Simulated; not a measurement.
## ZrO2 under changes of volume

One of the cells (10.990 Å³/atom); the others are scaled copies at fixed shape and fractional positions:

```
CELL_PARAMETERS angstrom
0.00000 2.54507 2.54507
2.54507 0.00000 2.54507
2.54507 2.54507 0.00000
ATOMIC_POSITIONS crystal
Zr 0.00000 0.00000 0.00000
O 0.75000 0.75000 0.75000
O 0.25000 0.25000 0.25000
```

Measurements of this composition are mostly on another form, of space group No. 14.

```yaml
Program: an electronic-structure code
Functional: LDA
Potentials_or_basis: JTH PAW LDA
Cutoff: 1380 eV
Density_cutoff: 6900 eV
k_mesh: 9 × 9 × 9
Occupations: fermi-dirac, width 0.05 eV
Spin: no spin polarisation
```

| volume (Å³/atom) | energy over the lowest point (meV/atom) | pressure (GPa) | gap on the mesh (eV) |
| --- | --- | --- | --- |
| 10.331 | 4.63 | 6.4 | 3.46 |
| 10.551 | 0.00 | 0.4 | 3.40 |
| 10.770 | 3.16 | -4.9 | 3.35 |
| 10.990 | 13.32 | -9.8 | 3.29 |
| 11.210 | 29.76 | -14.1 | 3.24 |
| 11.430 | ? | ? | ? |
| 11.650 | 78.97 | -21.5 | 3.13 |

Question: What does the run at 11.430 Å³/atom give?

Answer: Energy over the lowest point 51.84 meV/atom; pressure -18.0 GPa; gap on the mesh 3.18 eV.

Worked out: A Birch-Murnaghan fit of order 3 (a polynomial in V^(-2/3)) to the other rows has its minimum at 10.57 Å³/atom with B0 = V·E''(V) = 271 GPa and B' = 4.3. It gives 51.84 meV/atom at 11.430 Å³/atom, against the run's 51.84, and -dE/dV = -18.0 GPa, against -18.0. A straight line through the other rows of the gap, of slope -2.73 eV per unit of ln V, gives 3.18 eV, against the run's 3.18.

Energies are extrapolated to zero smearing.

Caveats: odd divisions of the mesh miss points on the zone boundary, where band edges often lie, so the gap on the mesh can be too wide.

A mesh can miss the band edges. Spin-orbit coupling on Zr is left out.

Cost: 7 timed runs behind this (LDA single point; inputs of 3 atoms) needed 2.6 to 3.5 s of wall time each (median 2.6 s), on 2 threads of Arm Neoverse V1. Launch command: `dft run input.yaml --threads 2 --pin off --max-ram 5120MiB --backend cpu --events-out ev --progress --plain --runs-dir out`. The hosts were shared, and the program was a development build.
